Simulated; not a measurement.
## Levels of theory for TlAsF6 (R-3)

All numbers come from a plane-wave code. The values are computed, non-magnetic, and not measurements.

The cell is TlAsF6 (R-3) from a database structure; cell and atoms were relaxed with r2SCAN+rVV10. Space group R-3 (No. 148), trigonal; conventional cell a = 7.345 Å, c = 7.402 Å, 14.41 Å³ an atom. Tl has 12 F at 2.92–3.04 Å; As has 6 F at 1.74 Å; F has 1 As at 1.74 Å and 2 Tl at 2.92–3.04 Å.

```cif
data_structure
_symmetry_space_group_name_H-M 'R-3:H'
_symmetry_Int_Tables_number 148
_cell_length_a 7.3448
_cell_length_b 7.3448
_cell_length_c 7.4021
_cell_angle_alpha 90.000
_cell_angle_beta 90.000
_cell_angle_gamma 120.000
_cell_volume 345.82
loop_
_atom_site_label
_atom_site_type_symbol
_atom_site_symmetry_multiplicity
_atom_site_Wyckoff_symbol
_atom_site_fract_x
_atom_site_fract_y
_atom_site_fract_z
_atom_site_occupancy
Tl1 Tl 3 a 0.00000 0.00000 0.00000 1
As1 As 3 b 0.00000 0.00000 0.50000 1
F1 F 18 f 0.05334 0.21377 0.63709 1
```

Band edges at fixed r2SCAN+rVV10 geometry:
```tsv
level	k mesh	gap (eV)	kind	edges	least direct gap (eV)
PBE+SOC	6×6×6	4.66	indirect	(0.214, -0.464, -0.297) → L	4.76
r2SCAN	6×6×6	5.24	indirect	(0.214, -0.464, -0.297) → L	5.35
HSE06	4×4×4	6.05	indirect	(0.214, -0.464, -0.297) → L	6.17
PBE0	4×4×4	6.79	indirect	(0.214, -0.464, -0.297) → L	6.92
```
Wave cutoffs: 420 eV, 500 eV (r2SCAN).
Points off the special ones are mesh points or PBE's searched band edges, reused at the other levels. PBE's own run along the path (4.74 eV) came before the search for the edges and missed one, so it isn't listed.

The HSE06 gap is indirect, 6.05 eV (k = (0.214, -0.464, -0.297) to L), below the direct gap of 6.17 eV at L.

Among these functionals the gap stays indirect.

Only the levels marked +SOC include spin-orbit coupling.

Coordinates of k points refer to the reciprocal vectors of the primitive cell of the runs.

The meshes of the hybrids are coarse, so their gaps aren't converged to the digits shown.

Cost: 7 timed runs behind this (inputs of 8 atoms) took 4.3 to 70 s of wall time each (median 37 s), on 4 threads of Arm Neoverse V2. Among them: PBE band structure, 4.3 s; r2SCAN single point, 6.1 s; r2SCAN+rVV10 relaxation, 42 s; HSE06 single point, 68 s; PBE0 single point, 70 s. Launch command: `dft run input.yaml --threads 4 --pin off --max-ram 5529MiB --backend cpu --events-out ev --progress --plain --runs-dir out`. This isn't a like-for-like benchmark. The hosts were shared, so the times are rough. The program was a development build.
